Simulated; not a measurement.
Wanted: the native input for a run.

```
Task                : single point
Functional          : PBE
Potentials or basis : built-in PAW
Cutoff              : 420 eV (not typed: the program's choice for these potentials)
k mesh              : 8 × 8 × 8
Occupations         : fermi-dirac, width 0.05 eV
Spin                : no spin polarisation
```

The system is SiC (Moissanite 3C).

```
CELL_PARAMETERS angstrom
0.00000 2.17900 2.17900
2.17900 0.00000 2.17900
2.17900 2.17900 0.00000
ATOMIC_POSITIONS crystal
Si 0.00000 0.00000 0.00000
C 0.75000 0.75000 0.75000
```

These files were run (other wordings do the same):

input.yaml

```yaml
crystal:
  lattice:
    - [0.0, 2.179, 2.179]
    - [2.179, 0.0, 2.179]
    - [2.179, 2.179, 0.0]
  atoms:
    - { symbol: Si, position: [0.0, 0.0, 0.0] }
    - { symbol: C, position: [0.75, 0.75, 0.75] }
hamiltonian:
  xc: pbe
  pseudopotentials: { kind: paw }
kpoints:
  mp_grid: { grid: [8, 8, 8] }
scf:
  occupations: { method: fermi_dirac, width: 0.05 }
output:
  forces: true
  stress: true
  eigenvalues: true
```

Potentials or basis: built-in PAW.

Launch:

```bash
$ dft run input.yaml --threads 2 --pin off --max-ram 5120MiB --backend cpu --events-out ev --progress --plain --runs-dir out
```

Results of the run:

```yaml
Pressure: 3.3 GPa
Band_gap_on_the_k_mesh: 1.36 eV, indirect (least direct gap 4.55 eV)
```

It took 0.55 s on 2 threads of Arm Neoverse V1 (shared host), peak memory 0.25 GiB.
